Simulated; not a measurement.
Crystal: NbC (Niobocarbide).

```xyz
2
Lattice="0.0000 2.2346 2.2346 2.2346 0.0000 2.2346 2.2346 2.2346 0.0000" Properties=species:S:1:pos:R:3 pbc="T T T"
Nb    0.0000    0.0000    0.0000
C     2.2346    2.2346    2.2346
```

Base run:

* Program: an electronic-structure code
* Functional: revPBE
* Potentials or basis: all-electron LAPW, scalar-relativistic
* Cutoff: 288 eV (chosen from the basis error)
* Basis error allowed: 0.001 eV/atom
* k mesh: 10 × 10 × 10
* Occupations: fermi-dirac, width 0.05 eV
* Spin: no spin polarisation

Its results: pressure 5.9 GPa.

Problem. After a change of settings the same cell gave: pressure -9.0 GPa. Which change was it?
A. functional from revPBE to LDA
B. functional from revPBE to PBE
C. functional from revPBE to PBE; occupations from fermi-dirac, width 0.05 eV to gaussian, width 0.026 eV

Solution. A.

LDA binds more tightly than revPBE, so the same cell stands under less pressure.

Timing: 4 timed runs behind this (inputs of 2 atoms) took 9.1 to 13 s of wall time each, on one thread of various Arm Neoverse and Intel Xeon processors. The hosts were shared, and the program was a development build.
